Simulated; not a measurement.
A 3-atom cell of BaF2 started from a crystallographic database, relaxed with r2SCAN in a plane-wave code. Space group Fm-3m (No. 225), cubic; conventional cell a = 6.194 Å, 19.81 Å³ an atom. Ba has 8 F at 2.68 Å; F has 4 Ba at 2.68 Å.

The axes x, y and z are those of this cell:
```xyz
3
Lattice="0.0000 3.0972 3.0972 3.0972 0.0000 3.0972 3.0972 3.0972 0.0000" Properties=species:S:1:pos:R:3 pbc="T T T"
Ba    0.0000    0.0000    0.0000
F     1.5486    1.5486    1.5486
F     4.6457    4.6457    4.6457
```

Unstrained: The PBE gap is indirect, 6.840 eV (Γ–K (0.61 of the way from Γ) to Γ), below the direct gap of 6.940 eV at Γ. r2SCAN gives an indirect gap of 7.412 eV, from Γ–K (0.61 of the way from Γ) to Γ; the least direct gap is 7.516 eV at Γ. The HSE06 gap is indirect, 8.765 eV (Γ–K (0.61 of the way from Γ) to Γ), below the direct gap of 8.876 eV at Γ. Meshes: PBE 8×8×8, r2SCAN 8×8×8, HSE06 6×6×6. Strains are changes of length per length. After each strain the atoms were relaxed again with r2SCAN within the symmetry that the strain leaves, so tilts or polar shifts that break it weren't tested; points keep the names that they have in the unstrained zone. (Simulation; spin polarisation is off.)

(1) Apply isotropic +5.01 % on every length. How far does the gap move, against the unstrained cell?

(2) One strain changed the r2SCAN stress by xx +3.58, yy +3.58, zz +0.01 GPa (compression positive) and the gap by +0.046 eV (PBE), +0.035 eV (r2SCAN), +0.051 eV (HSE06). Which kind of strain was it, and roughly how large?

Answers

(1) PBE: the gap goes from 6.840 to 6.187 eV (-0.653 eV); the edges go from Γ–K (0.61) → Γ to Γ–K (0.56) → Γ. r2SCAN: the gap goes from 7.412 to 6.788 eV (-0.624 eV); the edges go from Γ–K (0.61) → Γ to Γ–K (0.56) → Γ. HSE06: the gap goes from 8.765 to 8.088 eV (-0.677 eV); the edges go from Γ–K (0.61) → Γ to Γ–K (0.56) → Γ. The r2SCAN energy rises by 70.9 meV an atom.

(2) Epitaxial -3.57 % in the xy plane, free normal strain +3.52 %. The pattern of the stress gives the kind; the size needs the stiffness, so it is an estimate.

The runs are scalar-relativistic, without spin-orbit coupling.

Where an edge lies off the special points, it is a point of the mesh or the k point where a search put PBE's edge or least direct gap, reused for the other functionals, whose own edges may lie a little apart.

The meshes of the hybrids are coarse, so their gaps aren't converged to the digits shown.

Wall time of the runs with 3 atoms in the input: PBE single point (3 runs), 0.65 to 2.4 s each; r2SCAN single point (3 runs), 1.5 to 4.6 s each; HSE06 single point (3 runs), 29 to 79 s each. They ran on 4 threads of Arm Neoverse N1 or Arm Neoverse V2. Launch command: `dft run input.yaml --threads 4 --pin off --max-ram 5529MiB --backend cpu --events-out ev --progress --plain --runs-dir out`. Each time covers all that its run computed. The hosts were shared with other jobs. The program was a development build.
